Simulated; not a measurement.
Write the native input for the program that does the following.

| Item | Value |
| --- | --- |
| Task | single point |
| Functional | PBE |
| Potentials or basis | built-in PAW |
| Cutoff | 420 eV (not typed: the program's choice for these potentials) |
| k mesh | 13 × 13 × 13 |
| Occupations | fermi-dirac, width 0.05 eV |
| Spin | no spin polarisation |

Fe:

```xyz
1
Lattice="0.0000 1.9417 1.9651 1.4984 0.0000 1.9651 1.4984 1.9417 0.0000" Properties=species:S:1:pos:R:3 pbc="T T T"
Fe    0.0000    0.0000    0.0000
```

The input as run:

input.yaml

```yaml
crystal:
  lattice:
    - [0.0, 1.9417396906, 1.9651051623]
    - [1.4984397099, 0.0, 1.9651051623]
    - [1.4984397099, 1.9417396906, 0.0]
  atoms:
    - { symbol: Fe, position: [0.0, 0.0, 0.0] }
hamiltonian:
  xc: pbe
  pseudopotentials: { kind: paw }
kpoints:
  mp_grid: { grid: [13, 13, 13] }
scf:
  occupations: { method: fermi_dirac, width: 0.05 }
output:
  forces: true
  stress: true
  eigenvalues: true
```

Potentials or basis: built-in PAW.

The run is started by

```sh
$ dft run input.yaml --threads 2 --pin off --max-ram 5632MiB --backend cpu --events-out ev --progress --plain --runs-dir out
```

It gave:

```json
{"Pressure": "-19.6 GPa", "Band gap on the k mesh": "none (metal or under the smearing width)"}
```

Caveat: the run has no spin polarisation.

Run time: 1.9 s on 2 threads of Arm Neoverse V1 (shared host), peak memory 0.32 GiB.
